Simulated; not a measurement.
## ZnO: a faulty run and its cure

Someone meant to compute ZnO with PBE, plane waves and PAW and wrote this input.

```yaml
crystal:
  lattice:
    - [5.51757007, 0.0, 0.0]
    - [0.0, 5.51757007, 0.0]
    - [0.0, 0.0, 3.25877877]
  atoms:
    - { symbol: Zn, position: [0.2154463448, 0.2070619104, 0.5159596715] }
    - { symbol: Zn, position: [0.8097839908, 0.7970275705, 0.497219907] }
    - { symbol: Zn, position: [0.6109249292, 0.2977284295, 0.0050620993] }
    - { symbol: Zn, position: [0.3184351636, 0.7215703044, 0.0391559483] }
    - { symbol: O, position: [0.7995045912, 0.2134636813, 0.493112036] }
    - { symbol: O, position: [0.1553817166, 0.8139340522, 0.51128231] }
    - { symbol: O, position: [0.6610197311, 0.6993687663, 0.0024545819] }
    - { symbol: O, position: [0.3039004363, 0.3034533926, 0.0493476339] }
basis:
  ecutwfc: 420
kpoints:
  mp_grid: { grid: [4, 4, 6] }
hamiltonian:
  xc: pbe
scf:
  occupations: { method: gaussian, width: 0.02 }
output:
  forces: true
  stress: true
  eigenvalues: true
relax:
  adjacent_minimum: "off"
  f_tol: 0.005
  max_steps: 1
  cell: { stress_tol: 0.05 }
```

Command:

```bash
dft run input.yaml --threads 2 --pin off --max-ram 5120MiB --backend cpu --events-out ev --progress --plain --runs-dir out
```

From the log (HF is the Harris–Foulkes energy, dr2 the density residual in eV):

```text
Pseudopotential: Zn, paw, valence charge 12, recommended cutoff 420 eV (normal)
Pseudopotential: O, paw, valence charge 6, recommended cutoff 420 eV (normal)
Crystal: 8 atoms, lattice volume = 99.209 Å³
Basis set: ecut = 420 eV, 1967 PW (Γ), exchange–correlation on 80×80×48 points (8 copies of the dense FFT grid, shifted against one another)
Bands: 44, of which v1, the nominal top of the filled ones, is band 36 counted from 1 (35 counted from 0)
Symmetry: 1 space group operations
Space group: P1 (ITA 1), of the structure as read, at distance tolerance 4.6e-5 Å
k-points: 52 of 96 (time reversal used)
Initial density: superposition of atomic densities, corrected by the library's trained network
SCF iter   1: HF=-15545.166041 eV  Δρ=2.32e-3  dr2=3.72e-3
SCF iter   2: HF=-15545.166311 eV  Δρ=9.73e-4  dr2=7.46e-4
SCF iter   3: HF=-15545.166419 eV  Δρ=5.93e-4  dr2=3.89e-4
SCF iter   4: HF=-15545.166446 eV  Δρ=2.13e-4  dr2=4.10e-5
   ...
SCF iter  11: HF=-15545.166685 eV  Δρ=6.28e-7  dr2=5.98e-10
SCF iter  12: HF=-15545.166685 eV  Δρ=5.43e-7  dr2=2.08e-10
SCF iter  13: F=-15545.166685 eV  HF=-15545.166685 eV  Δρ=1.97e-7  dr2=3.51e-11
SCF 1 converged in 13 iterations: F = -15545.166685 eV  dr2 = 3.51e-11
relax step   1: F+E_penalty+E_count = -15545.16668520 eV  Δ(F+E_penalty+E_count) = +0.000e0 eV  max|allowed force component| = 6.620e0 eV/Å  Δτ_max = 0.0000 Å  P = +12.296 GPa  Ω = 99.209 Å³  (13 SCF iters, accepted)
Step failed. What follows is not a result of the run: it is the report of the last solve that finished, which converged after 13 SCF iterations.
Free energy (F): -15545.166685 eV
E sigma→0 (E₀):  -15545.166685 eV
Fermi energy:    7.316361 eV
--- Forces (eV/Å), atoms counted from 1 ---
  atom   1  Zn    -3.70385286    -2.06619955     3.53859897
  atom   2  Zn    -0.09653515     1.03355966     0.24825749
  atom   3  Zn     6.61981333    -0.13808367    -0.77717698
  atom   4  Zn    -0.29013468    -0.15936140    -0.91882041
  atom   5  O      0.13231242    -0.55031961     0.56964325
  atom   6  O      0.75022648     0.43175539     1.03472592
  atom   7  O     -0.25614396    -0.37645233    -0.29239978
  atom   8  O     -3.15578012     1.82510150    -3.40282868
--- Stress (GPa, compression-positive) ---
       19.381461       0.775383      -4.675860
        0.775383      -0.118462      -2.618175
       -4.675860      -2.618175      17.623822
  P = ⅓ Tr σ = 12.2956 GPa (122.956 kbar)
```

**Question.** Name the fault and the cure.

**Answer.** The fault is a relaxation cut at too few steps. Forces or stress still stood over their tolerances at the last step allowed. The cure is more steps.

Fix:

```diff
 relax:
-  max_steps: 1
+  max_steps: 100
```

Result of the mended run: a largest force of 0.002 eV/Å, a pressure of 0.03 GPa.

Time of the mended run: 2.3 min on 2 threads of Intel(R) Xeon(R) Processor @ 2.70GHz, on a shared host, peak memory 0.51 GiB.

This form isn't the usual stable structure of the compound.